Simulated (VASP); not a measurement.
CsCdF3:

```
Cs Cd F
1.0
     4.48681    0.00000    0.00000
     0.00000    4.48681    0.00000
     0.00000    0.00000    4.48681
Cs Cd F
1 1 3
Cartesian
  0.0000 0.0000 0.0000
  2.2434 2.2434 2.2434
  0.0000 2.2434 2.2434
  2.2434 0.0000 2.2434
  2.2434 2.2434 0.0000
```

The cell is a database's computed one.

| Quantity | Value |
| --- | --- |
| Program | VASP 6.6.1 |
| Task | relaxation of cell and atoms |
| Functional | PBE |
| Potentials or basis | VASP PAW PBE potentials, release 64 (Cs_sv, Cd, F) |
| Cutoff | 600 eV |
| k mesh | 6 × 6 × 6 |
| Occupations | gaussian, width 0.02 eV |
| Spin | no spin polarisation |

At the start: pressure 2.9 GPa; volume 18.07 Å³/atom.

Question: How do energy, volume and symmetry change on relaxing?

Answer: Over 3 steps the energy falls by 7.8 meV/atom and the volume is 18.97 Å³/atom (+5.0 %); space group Pm-3m (No. 221, to 0.05 Å).

The path:
```
step  energy change (eV)  largest force (eV/Å)  pressure (GPa)  volume (Å³)
   1              0.0000                0.0000            2.91        90.33
   2             -0.0388                0.0000            0.08        94.68
   3             -0.0389                0.0000            0.00        94.83
```

Final structure:
```
CELL_PARAMETERS angstrom
4.56022 0.00000 0.00000
0.00000 4.56022 0.00000
0.00000 0.00000 4.56022
ATOMIC_POSITIONS crystal
Cs 0.00000 0.00000 0.00000
Cd 0.50000 0.50000 0.50000
F 0.00000 0.50000 0.50000
F 0.50000 0.00000 0.50000
F 0.50000 0.50000 0.00000
```

Cost: the PBE cell relaxation behind this (5 atoms in its input) took 67 s on one MPI rank of AMD EPYC 9R45 (Zen 5). Command: `mpirun -np 1 vasp_std > vasp.out`. The host was shared with other jobs, which can slow a run.
